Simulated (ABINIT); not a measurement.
# TaN (Fm-3m) in ABINIT: notebook

One crystal, TaN, is run at these levels: LDA-PZ, PBE, PBEsol, SOGGA, WC; tasks: band structure.

All numbers are computed with ABINIT 10.8.3 (patched build); they aren't measurements. Logs are shortened: lines on timing, memory, paths and dates and some standing lists are left out, and cuts for length are marked. The log counts tension as positive stress, the text compression.

## (1) Starting point

It takes space group Fm-3m (No. 225, cubic). The conventional cell has a = 4.423 Å, b = 4.423 Å, c = 4.423 Å, α = 90.00°, β = 90.00°, γ = 90.00°. Ta (site symmetry m-3m) has 6 N at 2.21 Å as nearest neighbours. N (site symmetry m-3m) has 6 Ta at 2.21 Å as nearest neighbours.

The cell comes from a database or a generator and needn't be the stable form of this composition.

## (2) Band structure, LDA-PZ, spin-orbit coupling, no magnetisation

Contents of run.abi:

```
# Datasets: ground state, then fixed potential
ndtset 2

# Pseudopotentials
pp_dirpath "./"
pseudos "Ta.LDA_PW-JTH.xml, N.LDA_PW-JTH.xml"

# Structure
acell 3*1.0 Angstrom
rprim
     0.0000000000     2.2113230000     2.2113230000
     2.2113230000     0.0000000000     2.2113230000
     2.2113230000     2.2113230000     0.0000000000
ntypat 2
znucl 73 7
natom 2
typat 1 2
xred
     0.5000000000     0.5000000000     0.5000000000
     0.0000000000     0.0000000000     0.0000000000

# Plane-wave basis
ecut 25.0
pawecutdg 47.0

# Exchange and correlation
ixc 2

# Bands and occupations
occopt 3
tsmear 0.05 eV

# Spin
nspinor 2
nspden 1
pawspnorb 1

# SCF cycle
nstep 100

# Output
iomode 3
prtwf 0
prteig 0
prtebands 0
prtden1 1
prtvha1 1
prtvclmb1 1
prtpot1 1

# Dataset 1
kptopt1 4
ngkpt1 10 10 10
nshiftk1 1
shiftk1 0.0 0.0 0.0
nband1 26
tolvrs1 1.0e-9

# Dataset 2: bands along G-X-W-K-G-L-U-W-L-K
iscf2 -2
getden2 1
nband2 38
nbdbuf2 8
tolwfr2 1.0e-11
kptopt2 -9
ndivsm2 8
prteig2 1
kptbounds2
     0.0000000000     0.0000000000     0.0000000000
     0.5000000000     0.0000000000     0.5000000000
     0.5000000000     0.2500000000     0.7500000000
     0.3750000000     0.3750000000     0.7500000000
     0.0000000000     0.0000000000     0.0000000000
     0.5000000000     0.5000000000     0.5000000000
     0.6250000000     0.2500000000     0.6250000000
     0.5000000000     0.2500000000     0.7500000000
     0.5000000000     0.5000000000     0.5000000000
     0.3750000000     0.3750000000     0.7500000000
```

Potentials or basis: JTH PAW LDA v2.0.

Command:

```bash
$ abinit run.abi > log 2>&1
```

run.abo:

```text
.Version 10.8.3 of ABINIT
 DATASET    1 : space group F4 3 2 (#209); Bravais cF (face-center cubic)
================================================================================
 Values of the parameters that define the memory need for DATASET  1.
     intxc =       0    ionmov =       0      iscf =      17    lmnmax =      18
     lnmax =       6     mgfft =      30  mpssoang =       3    mqgrid =    3001
     natom =       2  nloc_mem =       2    nspden =       1   nspinor =       2
    nsppol =       1      nsym =      24    n1xccc =       1    ntypat =       2
    occopt =       3   xclevel =       1
       mpw =         893          nfft =       27000          nkpt =          55
 PAW method is used; the additional fine FFT grid is defined by:
   mgfftf=        40    nfftf =     64000
================================================================================
================================================================================

 DATASET    2 : space group F4 3 2 (#209); Bravais cF (face-center cubic)
================================================================================
 Values of the parameters that define the memory need for DATASET  2.
     intxc =       0    ionmov =       0      iscf =      -2    lmnmax =      18
     lnmax =       6     mgfft =      30  mpssoang =       3    mqgrid =    3001
     natom =       2  nloc_mem =       2    nspden =       1   nspinor =       2
    nsppol =       1      nsym =      24    n1xccc =       1    ntypat =       2
    occopt =       3   xclevel =       1
       mpw =         893          nfft =       27000          nkpt =         139
 PAW method is used; the additional fine FFT grid is defined by:
   mgfftf=        40    nfftf =     64000
================================================================================
================================================================================

--------------------------------------------------------------------------------
------------- Echo of variables that govern the present computation ------------
--------------------------------------------------------------------------------
 -outvars: echo values of preprocessed input variables --------
            acell      1.8897261259E+00  1.8897261259E+00  1.8897261259E+00 Bohr
              amu      1.80947900E+02  1.40067400E+01
             ecut      2.50000000E+01 Hartree
           getden1          0
           getden2          1
             iscf1         17
             iscf2         -2
                       outvar_i_n : Printing only first  50 k-points.
              ixc           2
           jdtset        1    2
                       outvar_i_n : Printing only first  50 k-points.
           kptopt1          4
           kptopt2         -9
         kptrlatt       10    0    0      0   10    0      0    0   10
          kptrlen1     5.90970835E+01
          kptrlen2     3.00000000E+01
            natom           2
            nband1         26
            nband2         38
           nbdbuf1          0
           nbdbuf2          8
           ndtset           2
           ndivsm1          0
           ndivsm2          8
            ngfft          30      30      30
          ngfftdg          40      40      40
             nkpt1         55
             nkpt2        139
          nspinor           2
            nstep         100
             nsym          24
           ntypat           2
                       prtocc : prtvol=0, do not print more k-points.
           occopt           3
[... 304 lines left out ...]

 Fine grid specifications (used for densities):

 getcut: wavevector=  0.0000  0.0000  0.0000  ngfft=  40  40  40
         ecut(hartree)=     47.000   => boxcut(ratio)=   2.19321
--------------------------------------------------------------------------------

================================================================================
 Non-SCF case, kpt    1 (  0.00000  0.00000  0.00000), residuals and eigenvalues=
  1.97E-12  4.52E-12  2.69E-12  6.19E-12  2.76E-12  6.18E-12  3.13E-12  7.02E-12
  4.71E-12  9.06E-12  6.26E-12  3.87E-12  3.82E-12  4.55E-12  2.86E-12  8.06E-12
  4.45E-12  9.26E-12  3.94E-12  4.17E-12  3.69E-12  6.58E-12  4.62E-12  5.27E-12
  3.31E-12  5.21E-12  3.05E-12  5.08E-12  1.20E-12  1.92E-12  1.47E-07  3.17E-07
  2.00E-06  1.60E-05  7.40E-07  1.12E-05  1.06E-06  1.01E-05
 -2.3362E+00 -2.3362E+00 -1.2957E+00 -1.2957E+00 -1.0008E+00 -1.0008E+00
 -1.0008E+00 -1.0008E+00 -4.5952E-01 -4.5952E-01  7.7935E-02  7.7935E-02
  8.5180E-02  8.5180E-02  8.5180E-02  8.5180E-02  1.3696E-01  1.3696E-01
  1.3696E-01  1.3696E-01  1.5092E-01  1.5092E-01  2.2045E-01  2.2045E-01
  2.2045E-01  2.2045E-01  2.7587E-01  2.7587E-01  5.6718E-01  5.6718E-01
[... 1782 lines left out ...]
  9.7237E-01  9.7238E-01
 Non-SCF case, kpt  139 (  0.37500  0.37500  0.75000), residuals and eigenvalues=
  2.80E-12  5.15E-12  2.92E-12  6.03E-12  3.31E-12  9.79E-12  3.73E-12  7.26E-12
  3.76E-12  8.66E-12  3.95E-12  9.74E-12  3.57E-12  6.98E-12  5.99E-12  6.37E-12
  2.70E-12  5.63E-12  3.46E-12  8.23E-12  2.33E-12  4.88E-12  4.62E-12  5.98E-12
  4.09E-12  5.69E-12  2.75E-12  5.70E-12  3.03E-12  8.43E-12  2.61E-12  9.79E-12
  6.42E-11  1.63E-10  1.29E-08  3.91E-07  1.59E-08  3.70E-06
 -2.3338E+00 -2.3338E+00 -1.3048E+00 -1.3048E+00 -1.0250E+00 -1.0250E+00
 -1.0147E+00 -1.0147E+00 -3.9061E-01 -3.9061E-01 -6.0023E-02 -6.0023E-02
 -2.5505E-02 -2.5505E-02 -1.1946E-03 -1.1946E-03  1.3891E-01  1.3891E-01
  3.0088E-01  3.0088E-01  3.1376E-01  3.1376E-01  3.8426E-01  3.8426E-01
  3.9866E-01  3.9866E-01  5.1633E-01  5.1633E-01  5.9519E-01  5.9519E-01
  6.8947E-01  6.8947E-01  8.0565E-01  8.0565E-01  9.3627E-01  9.3627E-01
  9.6985E-01  9.6985E-01

--- !ResultsGS
iteration_state: {dtset: 2, }
comment   : Summary of ground state results
lattice_vectors:
- [  0.0000000,   4.1787948,   4.1787948, ]
- [  4.1787948,   0.0000000,   4.1787948, ]
- [  4.1787948,   4.1787948,   0.0000000, ]
lattice_lengths: [   5.90971,    5.90971,    5.90971, ]
lattice_angles: [ 60.000,  60.000,  60.000, ] # degrees, (23, 13, 12)
lattice_volume:   1.4594296E+02
convergence: {deltae:  0.000E+00, res2:  0.000E+00, residm:  9.991E-12, diffor:  0.000E+00, }
etotal    :  -6.93922734E+01
entropy   :   0.00000000E+00
fermie    :   2.19650724E-01
cartesian_stress_tensor: null
pressure_GPa: null
xred      :
- [  5.0000E-01,   5.0000E-01,   5.0000E-01, Ta]
- [  0.0000E+00,   0.0000E+00,   0.0000E+00,  N]
cartesian_forces: null
force_length_stats: {min: null, max: null, mean: null, }
...

 Integrated electronic density in atomic spheres:
 ------------------------------------------------
 Atom  Sphere_radius  Integrated_density
    1        2.41973         10.73686585
    2        1.20497          2.53201136

================================================================================

 ----iterations are completed or convergence reached----

 Mean square residual over all n,k,spin=   51.732E-13; max=  99.907E-13
 reduced coordinates (array xred) for    2 atoms
       0.500000000000      0.500000000000      0.500000000000
       0.000000000000      0.000000000000      0.000000000000

 cartesian coordinates (angstrom) at end:
    1      2.21132300000000     2.21132300000000     2.21132300000000
    2      0.00000000000000     0.00000000000000     0.00000000000000
 length scales=  1.889726125908  1.889726125908  1.889726125908 bohr
              =  1.000000000000  1.000000000000  1.000000000000 angstroms
 Eigenvalues (hartree) for nkpt= 139  k points:
 kpt#   1, nband= 38, wtk=  1.00000, kpt=  0.0000  0.0000  0.0000 (reduced coord)
  -2.33623   -2.33623   -1.29572   -1.29572   -1.00077   -1.00077   -1.00077   -1.00077
  -0.45952   -0.45952    0.07794    0.07794    0.08518    0.08518    0.08518    0.08518
   0.13696    0.13696    0.13696    0.13696    0.15092    0.15092    0.22045    0.22045
   0.22045    0.22045    0.27587    0.27587    0.56718    0.56718    1.09091    1.09091
   1.09091    1.09092    1.11043    1.11044    1.11507    1.11507
 kpt#   2, nband= 38, wtk=  1.00000, kpt=  0.0217  0.0000  0.0217 (reduced coord)
  -2.33622   -2.33622   -1.29576   -1.29576   -1.00091   -1.00091   -1.00083   -1.00083
  -0.45895   -0.45895    0.07519    0.07519    0.08125    0.08125    0.08375    0.08375
   0.13710    0.13710    0.13959    0.13959    0.15227    0.15227    0.22072    0.22072
   0.22480    0.22480    0.27771    0.27771    0.56891    0.56891    1.07314    1.07314
   1.08747    1.08747    1.10525    1.10526    1.12749    1.12758
 kpt#   3, nband= 38, wtk=  1.00000, kpt=  0.0435  0.0000  0.0435 (reduced coord)
  -2.33619   -2.33619   -1.29590   -1.29590   -1.00135   -1.00135   -1.00100   -1.00100
  -0.45728   -0.45728    0.06429    0.06429    0.07500    0.07500    0.08003    0.08003
   0.13618    0.13618    0.14651    0.14651    0.15709    0.15709    0.22156    0.22156
   0.23518    0.23518    0.28398    0.28398    0.57405    0.57405    1.04557    1.04557
[... 803 lines left out ...]
   0.41980    0.41980    0.53176    0.53176    0.59647    0.59647    0.67279    0.67279
   0.79269    0.79269    0.94642    0.94642    0.97585    0.97585
 kpt# 138, nband= 38, wtk=  1.00000, kpt=  0.3839  0.3839  0.7321 (reduced coord)
  -2.33378   -2.33378   -1.30473   -1.30473   -1.02493   -1.02493   -1.01454   -1.01454
  -0.38787   -0.38787   -0.06713   -0.06713   -0.02682   -0.02682   -0.00604   -0.00604
   0.14900    0.14900    0.29665    0.29665    0.30928    0.30928    0.38245    0.38245
   0.40946    0.40946    0.52458    0.52458    0.59896    0.59896    0.67799    0.67799
   0.80181    0.80181    0.93773    0.93773    0.97237    0.97238
 kpt# 139, nband= 38, wtk=  1.00000, kpt=  0.3750  0.3750  0.7500 (reduced coord)
  -2.33376   -2.33376   -1.30480   -1.30480   -1.02495   -1.02495   -1.01475   -1.01475
  -0.39061   -0.39061   -0.06002   -0.06002   -0.02550   -0.02550   -0.00119   -0.00119
   0.13891    0.13891    0.30088    0.30088    0.31376    0.31376    0.38426    0.38426
   0.39866    0.39866    0.51633    0.51633    0.59519    0.59519    0.68947    0.68947
   0.80565    0.80565    0.93627    0.93627    0.96985    0.96985

== END DATASET(S) ==============================================================
================================================================================

 -outvars: echo values of variables after computation  --------
            acell      1.8897261259E+00  1.8897261259E+00  1.8897261259E+00 Bohr
           etotal1    -6.9392273365E+01
            fcart1    -0.0000000000E+00 -0.0000000000E+00 -0.0000000000E+00
                      -0.0000000000E+00 -0.0000000000E+00 -0.0000000000E+00
            rprim      0.0000000000E+00  2.2113230000E+00  2.2113230000E+00
                       2.2113230000E+00  0.0000000000E+00  2.2113230000E+00
                       2.2113230000E+00  2.2113230000E+00  0.0000000000E+00
           strten1     5.8700254072E-04  5.8700254072E-04  5.8700254072E-04
                       0.0000000000E+00  0.0000000000E+00  0.0000000000E+00
           xangst      2.2113230000E+00  2.2113230000E+00  2.2113230000E+00
                       0.0000000000E+00  0.0000000000E+00  0.0000000000E+00
             xred      5.0000000000E-01  5.0000000000E-01  5.0000000000E-01
                       0.0000000000E+00  0.0000000000E+00  0.0000000000E+00
 Calculation completed.
```

It took 4.3 min on 1 thread of Intel Xeon 6975P-C (Granite Rapids), shared host; peak memory 0.22 GiB.

Results:

* Free energy: -1888.2600 eV
* Band gap on the k mesh: none (metal or under the smearing width)
* Valence electrons inside the program's atomic spheres: Ta 10.74; N 2.53

Levels at the corners of the path, in eV from the Fermi level:
| point | band 14 | band 15 | band 16 | band 17 | band 18 | band 19 | band 20 | band 21 | band 22 | band 23 |
| --- | --- | --- | --- | --- | --- | --- | --- | --- | --- | --- |
| Γ | -3.66 | -3.66 | -3.66 | -2.25 | -2.25 | -2.25 | -2.25 | -1.87 | -1.87 | 0.02 |
| X | -5.37 | -4.64 | -4.64 | -4.33 | -4.33 | 1.94 | 1.94 | 3.09 | 3.09 | 3.66 |
| W | -6.92 | -6.37 | -6.37 | -0.27 | -0.27 | -0.13 | -0.13 | 3.25 | 3.25 | 4.12 |
| K | -6.67 | -6.01 | -6.01 | -2.20 | -2.20 | 2.21 | 2.21 | 2.56 | 2.56 | 4.48 |
| Γ | -3.66 | -3.66 | -3.66 | -2.25 | -2.25 | -2.25 | -2.25 | -1.87 | -1.87 | 0.02 |
| L | -7.49 | -7.40 | -7.40 | 1.66 | 1.66 | 1.72 | 1.72 | 2.14 | 2.14 | 3.84 |
| U | -6.67 | -6.01 | -6.01 | -2.20 | -2.20 | 2.21 | 2.21 | 2.56 | 2.56 | 4.48 |
| W | -6.92 | -6.37 | -6.37 | -0.27 | -0.27 | -0.13 | -0.13 | 3.25 | 3.25 | 4.12 |
| L | -7.49 | -7.40 | -7.40 | 1.66 | 1.66 | 1.72 | 1.72 | 2.14 | 2.14 | 3.84 |
| K | -6.67 | -6.01 | -6.01 | -2.20 | -2.20 | 2.21 | 2.21 | 2.56 | 2.56 | 4.48 |

Caveat: the cutoff is too short for stress, so the log's stress isn't used.

## (3) Band structure, PBE

Changes to run.abi since step 2:

```diff
@@ -5,10 +5,10 @@
 pp_dirpath "./"
-pseudos "Ta.LDA_PW-JTH.xml, N.LDA_PW-JTH.xml"
+pseudos "Ta.upf, N.upf"
 
 # Structure
-acell 3*1.0 Angstrom
+acell 3*1.0
 rprim
-     0.0000000000     2.2113230000     2.2113230000
-     2.2113230000     0.0000000000     2.2113230000
-     2.2113230000     2.2113230000     0.0000000000
+     0.0000000000     4.1787948431     4.1787948431
+     4.1787948431     0.0000000000     4.1787948431
+     4.1787948431     4.1787948431     0.0000000000
 ntypat 2
@@ -22,7 +22,6 @@
 # Plane-wave basis
-ecut 25.0
-pawecutdg 47.0
+ecut 1142.878222 eV
 
 # Exchange and correlation
-ixc 2
+ixc 11
 
@@ -31,7 +30,2 @@
 tsmear 0.05 eV
-
-# Spin
-nspinor 2
-nspden 1
-pawspnorb 1
 
@@ -45,9 +39,7 @@
 prtebands 0
+enunit 1
 prtden1 1
-prtvha1 1
-prtvclmb1 1
-prtpot1 1
 
 # Dataset 1
-kptopt1 4
+kptopt1 1
 ngkpt1 10 10 10
@@ -55,4 +47,4 @@
 shiftk1 0.0 0.0 0.0
-nband1 26
-tolvrs1 1.0e-9
+nband1 13
+tolvrs1 1.0e-10
 
@@ -61,4 +53,4 @@
 getden2 1
-nband2 38
-nbdbuf2 8
+nband2 19
+nbdbuf2 4
 tolwfr2 1.0e-11
@@ -67,2 +59,3 @@
 prteig2 1
+prtvol2 -3
 kptbounds2
```

Potentials or basis: PseudoDojo NC SR PBE v0.4.1 standard.

Command:

```bash
$ abinit run.abi > log 2>&1
```

It took 69 s on 1 thread of Intel Xeon 6975P-C (Granite Rapids), shared host; peak memory 0.14 GiB.

The run converged. Its results:

```
Free energy                                           : -2055.5575 eV
Pressure                                              : -1.6 GPa
Band gap on the k mesh                                : none (metal or under the smearing width)
Valence electrons inside the program's atomic spheres : Ta 9.27; N 5.34
```

Levels at the corners of the path, in eV from the Fermi level:
```
point  band 5  band 6  band 7  band 8  band 9  band 10  band 11  band 12  band 13  band 14
    Γ  -18.72   -3.82   -3.82   -3.82   -2.07    -2.07    -2.07     0.06     0.06     1.34
    X  -17.48   -6.64   -5.36   -4.64   -4.64     2.06     3.43     3.43     4.33     6.62
    W  -16.85   -7.38   -6.74   -6.74   -0.21    -0.21     3.45     3.91     4.40     9.65
    K  -16.90   -7.62   -6.78   -6.13   -2.21     2.38     2.47     4.40     4.89     8.15
    Γ  -18.72   -3.82   -3.82   -3.82   -2.07    -2.07    -2.07     0.06     0.06     1.34
    L  -15.81  -10.26   -7.48   -7.48    1.83     1.83     1.91     3.71     7.32     7.32
    U  -16.90   -7.62   -6.78   -6.13   -2.21     2.38     2.47     4.40     4.89     8.15
    W  -16.85   -7.38   -6.74   -6.74   -0.21    -0.21     3.45     3.91     4.40     9.65
    L  -15.81  -10.26   -7.48   -7.48    1.83     1.83     1.91     3.71     7.32     7.32
    K  -16.90   -7.62   -6.78   -6.13   -2.21     2.38     2.47     4.40     4.89     8.15
```

Caveat: spin-orbit coupling is left out, which moves the levels of the heavy elements.

(Part 1 of 2 ends here.)
